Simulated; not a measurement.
Cu2Se (Berzelianite):

```xyz
3
Lattice="0.0000 2.9200 2.9200 2.9200 0.0000 2.9200 2.9200 2.9200 0.0000" Properties=species:S:1:pos:R:3 pbc="T T T"
Se   -0.0724    0.0600    0.0700
Cu    2.8331    2.8469    3.0180
Cu    4.3941    4.3756    4.4602
```

The cell isn't the ideal one: atoms moved at random, drawn with an rms of 0.15 Å.

- Program: an electronic-structure code
- Task: relaxation of the atoms
- Functional: rPW86-PBE
- Dispersion: D3(BJ)
- Potentials or basis: all-electron PAW datasets made for the crystal
- k mesh: 6 × 6 × 6
- Occupations: fermi-dirac, width 0.05 eV
- Spin: collinear spin, ferrimagnetic start
- Starting moments: [0.0, 0.6, -0.3] μB

At the start: volume 16.60 Å³/atom.

Q: Where does the relaxation end?

A: Over 4 steps the energy falls by 8.0 meV/atom; space group F-43m (No. 216, to 0.05 Å); moment 0.00 μB per cell.

Step by step:
| step | energy change (eV) | largest force (eV/Å) |
| --- | --- | --- |
| 1 | 0.0000 | 0.4399 |
| 2 | -0.0099 | 0.3161 |
| 3 | -0.0241 | 0.0064 |
| 4 | -0.0241 | 0.0065 |

Final structure:
```
Se Cu
1.0
     0.00000    2.92000    2.92000
     2.92000    0.00000    2.92000
     2.92000    2.92000    0.00000
Se Cu
1 2
Direct
  0.02245 0.00537 0.97793
  0.52056 0.50807 0.47533
  0.77135 0.75720 0.72639
```

Caveat: the k mesh is thin for a metal, which can move the energy by tens of meV per atom; pairwise dispersion overbinds metals, which lowers pressure and volume; the starting moments weren't kept.

The rPW86-PBE+D3(BJ) relaxation behind this (3 atoms in its input) took 3.2 min on 2 threads of Intel Xeon 6975P-C (Granite Rapids), with a peak memory of 1.9 GiB. The command was `dft run input.yaml --threads 2 --pin off --max-ram 6144MiB --backend cpu --events-out ev --progress --plain --runs-dir out`. The host was shared, so the time is rough. The program was a development build.
